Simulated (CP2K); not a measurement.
The system is TiSe2.

```xyz
3
Lattice="3.5360 0.0000 0.0000 -1.7680 3.0623 0.0000 0.0000 0.0000 6.0040" Properties=species:S:1:pos:R:3 pbc="T T T"
Se    1.7680    1.0208    4.4718
Se    0.0000    2.0415    1.5322
Ti    0.0000    0.0000    0.0000
```

Base run:

- Program: CP2K 2026.2
- Functional: PBE
- Potentials or basis: POTENTIAL_UZH Se GTH-PBE-q6, Ti GTH-PBE-q12; TZVP-MOLOPT-PBE-GTH basis
- Density cutoff: 6123 eV
- k mesh: 9 × 9 × 5
- Occupations: fermi-dirac, width 0.05 eV
- Spin: no spin polarisation

Its results: band gap on the k mesh none (metal or under the smearing width); pressure 2.2 GPa; largest force 0.138 eV/Å.

Question: The run is repeated on the same cell with these changes: functional from PBE to PBEsol; eps_default from 1.0E-10 to 1.0E-9. What comes out?

Answer: Band gap on the k mesh none (metal or under the smearing width); pressure -0.9 GPa; largest force 0.079 eV/Å.

Caveats: this functional lacks dispersion, which binds the layers, so the pressure and a relaxed spacing across them are unreliable; the basis of atomic orbitals isn't converged, which shifts pressures, moduli and gaps; the potentials were made for another functional, which shifts forces and pressure (some runs).

Wall times with 3 atoms in the input: PBEsol band structure, 26 s; PBE band structure, 30 s. They ran on 2 threads of Arm Neoverse V2. Launch command: `OMP_NUM_THREADS=2 cp2k.psmp -i tise2_bands.inp -o tise2_bands.out`. The times give a sense of scale, and aren't a controlled comparison. The hosts were shared with other jobs.
